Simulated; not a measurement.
## fluorite-structured LuH₂

**What was measured.** A cell as deposited of cubic LuH2 (space group Fm-3m), temperature not stated, from the Crystallography Open Database (1963), has a = 5.033 Å and 10.62 Å³/atom.

Method: PBE, scalar-relativistic; no spin polarisation; PAW, 420 eV, Γ-centred 12×12×12 mesh, 0.05 eV Gaussian smearing. The datasets are the program's generated set soft_2.

```
Lu H
1.0
     0.00000    2.50975    2.50975
     2.50975    0.00000    2.50975
     2.50975    2.50975    0.00000
Lu H
1 2
Direct
  0.00000 0.00000 0.00000
  0.25000 0.25000 0.25000
  0.75000 0.75000 0.75000
```

The start was a prototype's sites filled with these elements; the Crystallography Open Database holds the compound in this structure.

The geometry was relaxed with PBE and stays fixed; the gap of the first row includes a band path, the others are on their meshes. A negative pressure means that the level wants a smaller cell.

| level | k-mesh | gap (eV) | P (GPa) | f electrons (Löwdin) | rough cost (core-min) |
| --- | --- | --- | --- | --- | --- |
| PBE | 12×12×12 | metal | 0.0 | 13.99 | – |
| PBEsol | 12×12×12 | metal | -3.4 | 13.99 | 0.05 |
| LDA | 12×12×12 | metal | -6.1 | 13.99 | 0.05 |
| PBE with spin–orbit coupling | 12×12×12 | metal | -0.4 | 13.99 | 0.4 |

Give the gap and the pressure for r²SCAN (12×12×12, 500 eV).

Gap zero (metallic), pressure -1.5 GPa; cost of the order of 8 core-seconds.

**Why the levels differ.**

To first order a pressure P at this geometry moves the equilibrium volume by ΔV/V ≈ P/B0, with B0 = 91 GPa from PBE's equation of state: PBE with spin–orbit coupling −0.38/91.4 = −0.4 %, about 10.5 Å³/atom; r²SCAN −1.53/91.4 = −1.7 %, about 10.4 Å³/atom; PBEsol −3.40/91.4 = −3.7 %, about 10.1 Å³/atom; LDA −6.15/91.4 = −6.7 %, about 9.8 Å³/atom (from 10.54). These are estimates, not relaxations, and those over 6 % overshoot where the cell shrinks, since it stiffens.

The database's cell has 10.62 Å³/atom; among these estimates PBE comes closest.

The pressures rise from LDA over PBEsol to PBE. The gradient terms favour an uneven density and so weaken the binding; PBEsol's are smaller than PBE's, and LDA has none.

**Against experiment.** PBE gives 5.019 Å and 10.54 Å³/atom, −0.8 % in volume (−0.3 % in length) from the database's cell. PBE more often overestimates volumes; a smaller cell is partly the thermal expansion and zero-point motion that the static lattice lacks, roughly 1.3 to 3.2 % in volume at 300 K (room temperature assumed) by Grüneisen's rule, γ·3k_BT/(B0·V0) with γ of 1 to 2.5.

The cell is a metal with an odd number of electrons, and spin polarisation wasn't tried.

Pressures are a third of the stress tensor's trace; costs are rough, on shared cores (Arm Neoverse V2).
